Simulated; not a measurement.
**In vacancy in EuIn2Au, calculated**

All numbers are calculated (PBE, collinear spin, no spin-orbit coupling; PAW set soft_2, 420 eV, k-mesh 3×3×3), not measured.

The relaxed host crystal (no gap at this level of theory):

```
Eu In Au
1.0
     2.35814   -5.58235    0.00000
     2.35814    5.58235    0.00000
     0.00000    0.00000    7.64849
Eu In Au
2 4 2
Direct
  0.92257 0.07743 0.75000
  0.07743 0.92257 0.25000
  0.63511 0.36489 0.55071
  0.36489 0.63511 0.05071
  0.36489 0.63511 0.44929
  0.63511 0.36489 0.94929
  0.20922 0.79078 0.75000
  0.79078 0.20922 0.25000
```

Supercell of 24 atoms, rows of the matrix [[-1,-1,-1],[-1,-2,0],[-2,-1,0]] times the cell vectors; In vacancy at (0.635, 0.365, 0.551) in fractions of the cell above. Atoms are relaxed at the host's cell, from a start shaken by 0.05 Å near the defect.

Distances from the empty In site (Å), by shell of the perfect crystal:

```csv
shell,perfect crystal,"relaxed, charge 0"
3 Au,2.91 (2.88 to 2.93),2.99 (2.96 to 3.02)
1 In,3.05,2.81
1 In,3.12,3.07
2 Eu,3.36,3.12 (3.05 to 3.20)
```

```json
{"charge": "0", "moment of the cell (μB)": "42.42", "gap of the cell on the mesh (eV)": "0.00"}
```

At charge 0 the unpaired electrons sit on atoms with moments (μB): 6 Eu of 6.79 to 6.83.

Formation energy of the neutral defect: 1.05 eV, taking atoms from and to the elements' standard states (no corrections for gases), so it belongs to those chemical potentials alone.

Caveats: 4f shell without a U, which puts 4f levels too near the Fermi level; open f or d shells may hold a state above the lowest; small supercell, so energies and levels can be off by tenths of an eV; one random start near the defect, so other minima are possible.

Wall time of the runs, where recorded: PBE single point (24 atoms), 3.7 min; PBE cell relaxation (8 atoms), 3.9 min; PBE relaxation (23 atoms), 35 min. They ran on 8 threads of Arm Neoverse N1. Launch command: `dft run input.yaml --threads 8 --pin off --max-ram 14336MiB --backend cpu --events-out ev --progress --plain --runs-dir out`. The times give a sense of scale, and aren't a controlled comparison. The machines were shared with other jobs. The program was a development build.
